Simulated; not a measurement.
A run of the program:

File input.yaml:

```yaml
crystal:
  lattice:
    - [5.7315034, 0.0, 0.0]
    - [0.0, 3.34277818, 0.0]
    - [0.0, 0.0, 6.36869092]
  atoms:
    - { symbol: Ru, position: [0.00542911, 0.75, 0.20446356] }
    - { symbol: Ru, position: [0.99457089, 0.25, 0.79553644] }
    - { symbol: Ru, position: [0.50542911, 0.75, 0.29553644] }
    - { symbol: Ru, position: [0.49457089, 0.25, 0.70446356] }
    - { symbol: As, position: [0.80377985, 0.75, 0.56990481] }
    - { symbol: As, position: [0.19622015, 0.25, 0.43009519] }
    - { symbol: As, position: [0.30377985, 0.75, 0.93009519] }
    - { symbol: As, position: [0.69622015, 0.25, 0.06990481] }
hamiltonian:
  xc: rpbe
  pseudopotentials: { kind: paw }
kpoints:
  mp_grid: { grid: [5, 8, 4] }
scf:
  occupations: { method: fermi_dirac, width: 0.05 }
output:
  forces: true
  stress: true
  eigenvalues: true
relax:
  f_tol: 0.01
  max_steps: 40
  cell: { stress_tol: 0.05 }
```

Potentials or basis: built-in PAW.

Command:

```console
$ dft run input.yaml --threads 4 --pin off --max-ram 11264MiB --backend cpu --events-out ev --progress --plain --runs-dir out
```

Hardware: 4 threads of Arm Neoverse V2, with other jobs on the host.

Question: Estimate the wall time of this run.

Answer: Run time: 43 s on 4 threads of Arm Neoverse V2, with other jobs on the host, peak memory 0.72 GiB. Counts: scf iterations 43, plane waves 2465, k points 45, bands 75, ion steps 7.
